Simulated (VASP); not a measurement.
Write the native input for VASP 6.6.1 that does the following.

```
Task                   : single point
Functional             : PBE
Potentials or basis    : VASP PAW PBE potentials, release 64 (Pb_d, I)
Cutoff                 : 520 eV
k mesh                 : 6 × 6 × 6
Occupations            : gaussian, width 0.02 eV
Spin                   : no spin polarisation
Dipole correction      : no
Further INCAR settings : ALGO = Normal; EDIFF = 1e-06; NBANDS = 21
```

The structure of PbI2 lies in POSCAR:

```
PbI2
1.0
    0.0000000000      4.0077308813      4.0077308813
    4.0077308813      0.0000000000      4.0077308813
    4.0077308813      4.0077308813      0.0000000000
Pb I
1 2
Direct
    0.0000000000      0.0000000000      0.0000000000
    0.2500000000      0.2500000000      0.2500000000
    0.7500000000      0.7500000000      0.7500000000
```

The cell isn't the ideal one: F replaced by I, lengths x 1.378, strained and moved within the space group.

These files were run (other wordings do the same):

INCAR

```
ALGO = Normal
EDIFF = 1E-6
ENCUT = 520
GGA = PE
ISIF = 2
ISMEAR = 0
LASPH = T
LCHARG = F
LREAL = F
LWAVE = F
NBANDS = 21
NELM = 100
PREC = Accurate
SIGMA = 0.02
```

KPOINTS

```
k-points
0
Gamma
  6 6 6
```

Potentials or basis: VASP PAW PBE potentials, release 64 (Pb_d, I).

Run with:

```sh
$ cat potpaw_PBE.64/Pb_d/POTCAR potpaw_PBE.64/I/POTCAR > POTCAR
$ mpirun -np 1 vasp_std > vasp.out
```

Results of the run:

```json
{"Pressure": "-0.5 GPa", "Band gap on the k mesh": "1.74 eV, indirect (least direct gap 1.89 eV)"}
```

Caveat: spin-orbit coupling is left out, which as a rule narrows the gap of such compounds by several tenths of an eV.

Wall time 45 s on 1 thread of Intel(R) Xeon(R) Platinum 8259CL CPU @ 2.50GHz (Skylake/Cascade Lake), on a shared host, peak memory 0.26 GiB.
